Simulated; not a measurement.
**SiO$_{2}$ under pressure: fit and missing row**

SiO$_{2}$, Ama2, a = 8.393 Å, b = 8.892 Å, c = 5.054 Å. This isn't the usual stable structure of the compound. The program: PBE, PAW, 420 eV, Γ-centred 4×6×6 mesh on 12 atoms, Gaussian smearing 0.02 eV; no spin polarisation. Cell and atoms are relaxed at each pressure, and no other structure is tried, so the rows at high pressure may lie past a change of phase.

| V (Å³/atom) | P (GPa) |
| --- | --- |
| ? | 19.99 |
| 12.216 | 9.98 |
| 13.474 | 4.99 |
| 14.661 | 1.97 |
| 15.714 | 0.02 |
| 17.091 | -2.02 |

**Question.** Take V0 = 15.714 Å³/atom, count pressures from its P0 = 0.02 GPa, fit the third-order Birch–Murnaghan form to the other rows, and predict the missing volume.

**Answer.** With the Eulerian strain f = ½[(V0/V)^(2/3) − 1] and y = (P − P0)/[3f(1 + 2f)^(5/2)], the form is the line y = B0 + 1.5 B0 (B0′ − 4) f. Rows (f, y): 0.09139, 23.88; 0.05398, 23.75; 0.02366, 24.47; -0.02723, 28.73. Means f = 0.03545, y = 25.207; Σ(Δf)² = 0.007540, ΣΔfΔy = -0.3134; the slope is their ratio. y = 26.68 − 41.56 f GPa, so B0 = 26.7 GPa and B0′ = 4 + 2 × (-41.56)/(3 × 26.68) = 2.96. P = 19.99 GPa is met at f = 0.16470 (y = 19.835), so V = V0 (1 + 2f)^(−3/2) = 10.252 Å³/atom. The run gave 10.799 Å³/atom, so the fit is 0.547 Å³/atom too low, 8.7 % of the span of the series, against an rms of 0.066 Å³/atom on the fitted rows. The row lies outside the fitted range. The points of y bend away from a line: a fourth-order term fitted to them gives P = 21.53 GPa at this row's volume (the line 16.56, the run 19.99). With a term in f² added B0′ becomes 1.99, so this figure hangs on the form.

Timing: 12 of the runs behind this (inputs of 12 atoms) needed 42 s to 3.2 min of wall time each (median 81 s), on 2 threads of Arm Neoverse V1 or Arm Neoverse V2. Among them: PBE cell relaxation, 3.2 min. Launch command: `dft run input.yaml --threads 2 --pin off --max-ram 5120MiB --backend cpu --events-out ev --progress --plain --runs-dir out`. The hosts were shared, so the times are rough. The program was a development build.
